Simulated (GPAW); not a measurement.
# InAs (P6_3mc) in GPAW: further runs

One crystal, InAs, is run at these levels: PBE; tasks: single point.

Everything below comes from runs of GPAW 26.7.0. Logs are shortened: lines on timing, memory, paths and dates and some standing lists are left out, and cuts for length are marked. The log counts tension as positive stress, the text compression.

**1. The structure**

It takes space group P6_3mc (No. 186, hexagonal). The conventional cell has a = 4.311 Å, b = 4.311 Å, c = 7.089 Å, α = 90.00°, β = 90.00°, γ = 120.00°. In (site symmetry 3m) has 4 As at 2.64 to 2.65 Å as nearest neighbours. As (site symmetry 3m) is surrounded by 4 In at 2.64 to 2.65 Å.

Measurements of this composition are mostly on another form, of space group No. 216.

**2. Single point, PBE**

The input, run.py:

```python
from ase import Atoms
from ase.dft.bandgap import bandgap
from ase.io import write
from ase.units import GPa
from gpaw import GPAW, PW

atoms = Atoms(['In', 'In', 'As', 'As'],
              cell=[[4.3113997005, 0.0, 0.0],
                    [-2.1556998503, 3.7337816665, 0.0],
                    [0.0, 0.0, 7.08878558]],
              scaled_positions=[[0.3333333333, 0.6666666667, 0.00058814],
                                [0.6666666667, 0.3333333333, 0.50058814],
                                [0.3333333333, 0.6666666667, 0.37491186],
                                [0.6666666667, 0.3333333333, 0.87491186]],
              pbc=True)

calc = GPAW(mode=PW(600),
            xc='PBE',
            kpts={'size': (7, 7, 4), 'gamma': True},
            occupations={'name': 'methfessel-paxton', 'order': 0, 'width': 0.02},
            nbands=31,
            convergence={'density': 1e-05, 'energy': 1e-05},
            maxiter=150,
            txt='gpaw.txt')
atoms.calc = calc
energy = atoms.get_potential_energy()
forces = atoms.get_forces()
stress = atoms.get_stress()
calc.write('gs.gpw')
write('result.traj', atoms)
print(f'Energy: {energy:.6f} eV')
print('Forces (eV/A):')
print(forces.round(4))
print('Stress (GPa):', (stress / GPa).round(3))
print('Fermi level:', round(calc.get_fermi_level(), 4), 'eV')
print(f'Gap: {bandgap(calc)[0]:.4f} eV, direct: {bandgap(calc, direct=True)[0]:.4f} eV')
```

Potentials or basis: GPAW PAW data sets (gpaw-data 1.2.1), pw.

Launch:

```
OMP_NUM_THREADS=1 python run.py
```

gpaw.txt:

```text
__  _  _
 | _ |_)|_||  |
 |__||  | ||/\| - 26.7.0

Input parameters:
  mode=PW(ecut=600.0),
  convergence={'density': 1e-05, 'energy': 1e-05},
  kpts=MonkhorstPack(size=(7, 7, 4), gamma=True),
  maxiter=150,
  nbands=31,
  occupations=Occupations(name='methfessel-paxton', order=0, width=0.02),
  xc=XC(name='PBE')

Diagonalizing LCAO Hamiltonian
Converting LCAO to pw mode

            As

        As  In

        In

Atoms  # Å, Bohr magnetons
|   | symbol |         x |        y |        z |    initial magnetic moments |
|---|--------|-----------|----------|----------|-----------------------------|
| 0 |     In | -0.000000 | 2.489188 | 0.004169 | ( 0.0000,  0.0000,  0.0000) |
| 1 |     In |  2.155700 | 1.244594 | 3.548562 | ( 0.0000,  0.0000,  0.0000) |
| 2 |     As | -0.000000 | 2.489188 | 2.657670 | ( 0.0000,  0.0000,  0.0000) |
| 3 |     As |  2.155700 | 1.244594 | 6.202063 | ( 0.0000,  0.0000,  0.0000) |

Unit cell  # Å
| periodic |         x |        y |        z |  lengths |     angles |
|----------|-----------|----------|----------|----------|------------|
|      yes |  4.311400 | 0.000000 | 0.000000 | 4.311400 |  90.000000 |
|      yes | -2.155700 | 3.733782 | 0.000000 | 4.311400 |  90.000000 |
|      yes |  0.000000 | 0.000000 | 7.088786 | 7.088786 | 120.000000 |

Number of symmetries: 6
Symmetry operations  # r_c * U_cc + t_c -> r_c
|   | kind |            matrix            |
|---|------|------------------------------|
| 0 |  σ   |  1, 1, 0,  0,-1, 0,  0, 0, 1 |
| 1 |  E   |  1, 0, 0,  0, 1, 0,  0, 0, 1 |
| 2 |  C3  |  0, 1, 0, -1,-1, 0,  0, 0, 1 |
| 3 |  σ   |  0,-1, 0, -1, 0, 0,  0, 0, 1 |
| 4 |  σ   | -1, 0, 0,  1, 1, 0,  0, 0, 1 |
| 5 |  C3  | -1,-1, 0,  1, 0, 0,  0, 0, 1 |

BZ-sampling:
  Number of BZ points: 196
  Number of IBZ points: 28

  Monkhorst-Pack size: [7, 7, 4]
  Monkhorst-Pack shift: [0.0, 0.0, 0.125]

K-points  # in reciprocal-cell coordinates
|     |                                coordinates |     weight |
|-----|--------------------------------------------|------------|
|   0 | (  0.00000000,   0.00000000,   0.00000000) | 0.00510204 |
|   1 | (  0.00000000,   0.00000000,   0.25000000) | 0.01020408 |
|   2 | (  0.00000000,   0.00000000,   0.50000000) | 0.00510204 |
|   3 | (  0.14285714,   0.00000000,  -0.25000000) | 0.03061224 |
|   4 | (  0.14285714,   0.00000000,   0.00000000) | 0.03061224 |
|   5 | (  0.14285714,   0.00000000,   0.25000000) | 0.03061224 |
|   6 | (  0.14285714,   0.00000000,   0.50000000) | 0.03061224 |
|   7 | (  0.28571429,  -0.14285714,   0.00000000) | 0.03061224 |
|   8 | (  0.28571429,  -0.14285714,   0.25000000) | 0.06122449 |
|   9 | (  0.28571429,  -0.14285714,   0.50000000) | 0.03061224 |
| ... |                                            |            |
|  27 | (  0.42857143,   0.42857143,   0.50000000) | 0.03061224 |

Plane wave coefficients: 3841
Cutoff: 600.0 eV

Spin-components: 1 (collinear spins)
Bands:           31
Projectors:      22
Spin-degeneracy: 2
Datatype:        complex128

Parallelization:
  kpt:    1
  domain: 1
  band:   1

Density:
  Valence electrons: 36.0
  Components: 1
  Grid points: [25 25 42]
  Charge: 0.0  # |e|

Potential:
  Grid points: [25 25 42]

species:
  In:
    name:    Indium
    Z:       49.0
    valence: 13
    core:    36
    charge:  0.0  # [|e|]
    compensation charges:
      type: gauss
      rc: 0.36  # [Å]
      lmax: 2
    cutoffs:
      filter: 2.09  # [Å]
      core: 2.48  # [Å]
    projectors
    | kind |    occ | energy [eV] | rcut [Å] |
    |------|--------|-------------|----------|
    |   5s |  2.000 |      -8.203 |    1.185 |
    |   5p |  1.000 |      -2.521 |    1.244 |
    |   4d | 10.000 |     -18.629 |    1.148 |
    |    s |        |      19.008 |    1.185 |
    |    p |        |      24.691 |    1.244 |
    |    d |        |       8.583 |    1.148 |

    Using partial waves for In as LCAO basis

  As:
    name:    Arsenic
    Z:       33.0
    valence: 5
    core:    28
    charge:  0.0  # [|e|]
    compensation charges:
      type: gauss
      rc: 0.33  # [Å]
      lmax: 2
    cutoffs:
      filter: 1.87  # [Å]
      core: 2.96  # [Å]
    projectors
    | kind |    occ | energy [eV] | rcut [Å] |
    |------|--------|-------------|----------|
    |   4s |  2.000 |     -14.487 |    1.058 |
    |   4p |  3.000 |      -5.196 |    1.058 |
    |    s |        |      12.725 |    1.058 |
    |    p |        |      22.016 |    1.058 |
    |    d |        |       0.000 |    1.058 |

    Using partial waves for As as LCAO basis

Reference energy: -442956.786521  # eV

eigensolver:
  PPCG
  Converge bands: occupied
  niter=2

density mixing:
  MSR1-Mixer
  Pratt-step length: 0.05
  Maximum mixing coefficient: 0.75
  Old densities: 10
  SVD Regularization: 0.005
  Good broyden scale: 1.0
  Trust region scale: 1.0
  Backstep threshold: 4.0
  History deletion threshold: 6.0
  Fourier metric: weight=20.0, sigma=0.015

occupation numbers:
  Methfessel-Paxton:
    width: 0.0200  # eV
    order: 0

poisson solver:
  ecut: 4800.0  # eV

xc functional:
  name: PBE with 2 nearest neighbor stencil

convergence criteria:
- Maximum integral of absolute [dens]ity change: 1e-05 electrons / valence electron
- Maximum [total energy] change in last 3 cyles: 1e-05 eV / valence electron
- Maximum integral of absolute [eigenst]ate change: 4e-08 eV^2 / valence electron
maximum number of iterations: 150

SCF iterations
|iter     | |      energy | eigst |  dens |
|---------|-|-------------|-------|-------|
|iter:   1| |  -16.265907 | -0.34 |       |
|iter:   2| |  -16.178715 | -2.29 | -1.17 |
|iter:   3| |  -15.847575 | -1.87 | -1.21 |
|iter:   4| |  -15.849047 | -3.23 | -1.78 |
|iter:   5| |  -15.849262 | -4.00 | -2.32 |
|iter:   6| |  -15.849342c| -5.40 | -3.06 |
|iter:   7| |  -15.849352c| -6.29 | -3.52 |
|iter:   8| |  -15.849349c| -6.95 | -3.96 |
|iter:   9| |  -15.849349c| -7.48c| -4.77 |
|iter:  10| |  -15.849349c| -8.13c| -5.35c|

Converged in 10 steps
Energy contributions relative to reference atoms: (reference = -442956.786521)

Energy contributions:
  Kinetic:          47.451253
  Coulomb:         -44.083980
  Zero:              0.276021
  External:          0.000000
  Xc:              -19.492586
  Entropy:          -0.000115
  Spinorbit:         0.000000
  ----------------------------
  Free energy:     -15.849407
  Extrapolated:    -15.849349

dipole moment: (-0.000012, -0.000005, -20.126855)  # |e|*Ang

Fermi level: 4.572
Eigenvalues  # (at kpt = [0.000, 0.000, 0.000])
| band index |      eig [eV] | occ [0-2] |
|------------|---------------|-----------|
|          0 |        -9.831 |     2.000 |
|        ... |               |           |
|         10 |        -7.143 |     2.000 |
|         11 |        -5.763 |     2.000 |
|         12 |        -1.091 |     2.000 |
|         13 |         3.559 |     2.000 |
|         14 |         3.559 |     2.000 |
|         15 |         4.233 |     2.000 |
[... 8 lines left out ...]
|         24 |         9.834 |     0.000 |
|         25 |        11.745 |     0.000 |
|        ... |               |           |
|         30 |        13.972 |     0.000 |

Gap: 0.000 eV
Transition (v -> c):
  (s=0, k=0, n=17, [0.00, 0.00, 0.00]) -> (s=0, k=0, n=18, [0.00, 0.00, 0.00])
No difference between direct/indirect transitions

Forces  # eV/Ang
|        x |        y |        z |
|----------|----------|----------|
| -0.00000 | -0.00000 |  0.01037 |  # In   0
|  0.00000 |  0.00000 |  0.01020 |  # In   1
|  0.00000 |  0.00000 | -0.01023 |  # As   2
|  0.00000 |  0.00000 | -0.01018 |  # As   3

Stress tensor  # eV/Ang^3
|         x |         y |         z |
|-----------|-----------|-----------|
| -0.010882 | -0.000000 |  0.000000 |
| -0.000000 | -0.010882 |  0.000000 |
|  0.000000 |  0.000000 | -0.010455 |

# Writing to gs.gpw (mode='')
```

It took 54 s on 1 thread of Arm Neoverse V1, shared host; peak memory 0.24 GiB.

Results:

```
Free energy            : -15.8494 eV
Pressure               : 1.7 GPa
Largest force          : 0.010 eV/Å
Band gap on the k mesh : none (metal or under the smearing width)
```

Forces in eV/Å, atoms in the order of the input:
```
In   0.000  0.000  0.010
In   0.000  0.000  0.010
As   0.000  0.000 -0.010
As   0.000  0.000 -0.010
```

Caveat: this crystal is a semiconductor, whose small gap the functional closes, so the metal is an error of the method.

**3. Single point, PBE**

The input, run.py:

```python
from ase.dft.bandgap import bandgap
from ase.io import read, write
from ase.units import GPa
from gpaw import GPAW, PW

atoms = read('POSCAR')

calc = GPAW(mode=PW(600),
            xc='PBE',
            kpts={'size': (7, 7, 4), 'gamma': True},
            occupations={'name': 'methfessel-paxton', 'order': 0, 'width': 0.020999999999999998},
            nbands=31,
            convergence={'density': 1e-05, 'energy': 1e-05},
            maxiter=150,
            txt='gpaw.txt')
atoms.calc = calc
energy = atoms.get_potential_energy()
forces = atoms.get_forces()
stress = atoms.get_stress()
calc.write('gs.gpw')
write('result.traj', atoms)
print(f'Energy: {energy:.6f} eV')
print('Forces (eV/A):')
print(forces.round(4))
print('Stress (GPa):', (stress / GPa).round(3))
print('Fermi level:', round(calc.get_fermi_level(), 4), 'eV')
print(f'Gap: {bandgap(calc)[0]:.4f} eV, direct: {bandgap(calc, direct=True)[0]:.4f} eV')
```

The input, POSCAR:

```
InAs
1.0
    4.3113997005      0.0000000000      0.0000000000
   -2.1556998503      3.7337816665      0.0000000000
    0.0000000000      0.0000000000      7.0887855800
In As
2 2
Direct
    0.3333333333      0.6666666667      0.0005881400
    0.6666666667      0.3333333333      0.5005881400
    0.3333333333      0.6666666667      0.3749118600
    0.6666666667      0.3333333333      0.8749118600
```

Potentials or basis: GPAW PAW data sets (gpaw-data 1.2.1), pw.

Launch:

```
OMP_NUM_THREADS=1 python run.py
```

It took 54 s on 1 thread of Arm Neoverse V1, shared host; peak memory 0.24 GiB.

The run converged. Its results:

| Property | Result |
| --- | --- |
| Free energy | -15.8494 eV |
| Pressure | 1.7 GPa |
| Largest force | 0.010 eV/Å |
| Band gap on the k mesh | none (metal or under the smearing width) |

Forces in eV/Å, atoms in the order of the input:
```
In   0.000  0.000  0.010
In   0.000  0.000  0.010
As   0.000  0.000 -0.010
As   0.000  0.000 -0.010
```

Levels at points of the mesh, in eV from the Fermi level:
| k point | band 14 | band 15 | band 16 | band 17 | band 18 | band 19 | band 20 | band 21 | band 22 | band 23 |
| --- | --- | --- | --- | --- | --- | --- | --- | --- | --- | --- |
| (0.00, 0.00, 0.00) | -1.01 | -1.01 | -0.34 | -0.10 | 0.00 | 0.00 | 0.67 | 3.72 | 3.72 | 4.01 |
| (0.00, 0.00, 0.50) | -3.72 | -0.56 | -0.56 | -0.56 | -0.56 | 1.21 | 1.21 | 4.37 | 4.37 | 4.37 |

Caveat: this crystal is a semiconductor, whose small gap the functional closes, so the metal is an error of the method.
